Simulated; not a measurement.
**Every step of a relaxation of BaSi₂**

DFT, PBEsol, PAW with the program's default frozen-core files, scalar-relativistic; a Γ-centred 10×10×7 k mesh, Fermi–Dirac smearing of 0.05 eV, no spin polarisation. The run relaxes shape and atoms at held volume.

Command: `dft run input.yaml --threads 1 --pin off --max-ram 3072MiB --backend cpu --events-out ev --progress --plain --runs-dir out` It took 16 s on 1 thread of AMD EPYC 7R32 (Zen 2) (shared host), peak memory 0.41 GiB.

PAW: frozen-core files, cutoff 420 eV; forces are relaxed below 0.01 eV/Å.

Each step lists its free energy a cell above the last geometry, the pressure, the cell vectors (Å), and Cartesian positions (Å) with forces (eV/Å).

The first step:

```
step 1  dF = 352.54 meV  P = 71.4 GPa
  cell 3.4260 0.0000 0.0000  -1.7130 2.9670 0.0000  0.0000 0.0000 4.5622
  Ba 0.0000 0.0000 0.0000   0.0000 0.0000 0.0000
  Si 1.7130 0.9890 2.5742   0.0000 0.0000 0.5754
  Si 0.0000 1.9780 1.9881   0.0000 0.0000 -0.5754
```

Spin–orbit coupling is left out, which matters for the heavy atoms. The PAW files were made under PBE. 

The symmetry of the start is kept and no stability test is made, so the end need not be the stable phase.

Problem. Where does the relaxation end, and by which steps?

Solution. After 6 geometries, with conventional a, b, c = 3.760, 3.760, 3.788 Å, at 15.459 Å³/atom and 62.9 GPa in space group P6/mmm, with a shortest distance of 2.171 Å. The further steps:
```
step 2  dF = 192.40 meV  P = 69.2 GPa
  cell 3.5119 0.0000 0.0000  -1.7560 3.0414 0.0000  0.0000 0.0000 4.3418
  Ba 0.0000 0.0000 0.0000   0.0000 0.0000 0.0000
  Si 1.7560 1.0138 2.4508   0.0000 0.0000 -0.1120
  Si 0.0000 2.0276 1.8909   0.0000 0.0000 0.1120
step 3  dF = 101.00 meV  P = 67.1 GPa
  cell 3.6015 0.0000 0.0000  -1.8008 3.1190 0.0000  0.0000 0.0000 4.1285
  Ba 0.0000 0.0000 0.0000   0.0000 0.0000 0.0000
  Si 1.8008 1.0397 2.2836   0.0000 0.0000 -0.1834
  Si 0.0000 2.0793 1.8449   0.0000 0.0000 0.1834
step 4  dF = 34.39 meV  P = 64.6 GPa
  cell 3.6983 0.0000 0.0000  -1.8492 3.2028 0.0000  0.0000 0.0000 3.9152
  Ba 0.0000 0.0000 0.0000   0.0000 0.0000 0.0000
  Si 1.8492 1.0676 2.0892   0.0000 0.0000 -0.1752
  Si 0.0000 2.1352 1.8260   0.0000 0.0000 0.1752
step 5  dF = 0.18 meV  P = 62.9 GPa
  cell 3.7582 0.0000 0.0000  -1.8791 3.2547 0.0000  0.0000 0.0000 3.7914
  Ba 0.0000 0.0000 0.0000   0.0000 0.0000 0.0000
  Si 1.8791 1.0849 1.9057   0.0000 0.0000 -0.0165
  Si 0.0000 2.1698 1.8857   0.0000 0.0000 0.0165
step 6  dF = 0.00 meV  P = 62.8 GPa
  cell 3.7599 0.0000 0.0000  -1.8799 3.2561 0.0000  0.0000 0.0000 3.7880
  Ba 0.0000 0.0000 0.0000   0.0000 0.0000 0.0000
  Si 1.8799 1.0854 1.8948   0.0000 0.0000 -0.0012
  Si 0.0000 2.1708 1.8933   0.0000 0.0000 0.0012
step 7  dF = -3.95 meV  P = 62.9 GPa  (same geometry on a basis chosen anew; earlier energies don't compare to the last digit)
  cell 3.7599 0.0000 0.0000  -1.8799 3.2561 0.0000  0.0000 0.0000 3.7880
  Ba 0.0000 0.0000 0.0000   0.0000 0.0000 0.0000
  Si 1.8799 1.0854 1.8948   0.0000 0.0000 -0.0012
  Si 0.0000 2.1708 1.8933   0.0000 0.0000 0.0012
```
